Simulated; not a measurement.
# Point defect: Zn on an In site in InP

Level of theory: DFT LDA, scalar-relativistic, plane waves, PAW. Settings: 420 eV cutoff, 2×2×2 k-mesh, shifted by half a step, Gaussian smearing of 0.01 eV, collinear spin in charge 0 alone.

Host crystal, relaxed:

```
In P
1.0
     0.00000    2.91402    2.91402
     2.91402    0.00000    2.91402
     2.91402    2.91402    0.00000
In P
1 1
Direct
  0.00000 0.00000 0.00000
  0.75000 0.75000 0.75000
```

Supercell of 32 atoms, rows in host cell vectors: 1 1 -3; -3 1 1; 1 1 1. Atoms relax at the host's cell from a start displaced at random by 0.06 Å near the defect, so other minima may exist. The cell is small, so energies carry finite-size errors of tenths of an eV. The host's Kohn–Sham gap is 0.57 eV. Charged cells are corrected for image charges with the computed static dielectric tensor (mean 14.3) and aligned with the host's potential at far atoms (alignment terms reach 0.19 eV; the program doubts the alignment in some charges, where it is up to 0.19 eV). No band-filling term is added, and the Fermi level counts from the host's valence band top.

Defect: Zn on an In site set at (0.000, 0.000, 0.000) of the host cell. Before relaxation its nearest neighbours are 4 P at 2.52 Å.

| charge | over the neutral state (eV) | moment (μB) | largest move (Å) | atoms near the site |
| --- | --- | --- | --- | --- |
| 0 | 0.00 | 1.00 | 0.15 | 4 P at 2.37 Å |
| -1 | -0.29 | 0.00 | 0.16 | 4 P at 2.37 Å |

Among the charges computed the stable one is -1 at the valence band top and stays so across the gap. In charge 0 the extra carrier would gain by moving to a band edge of the host, so it isn't bound in the gap. In charge 0 the cell has partly filled bands: a level of the defect may be part filled, the carrier may sit in the host's bands, or levels may cross between the k points, so transitions that involve it are doubtful.

Cost: 3 runs of about 33 core-minutes in all, on Intel Xeon Processor @ 2.70GHz (shared hosts).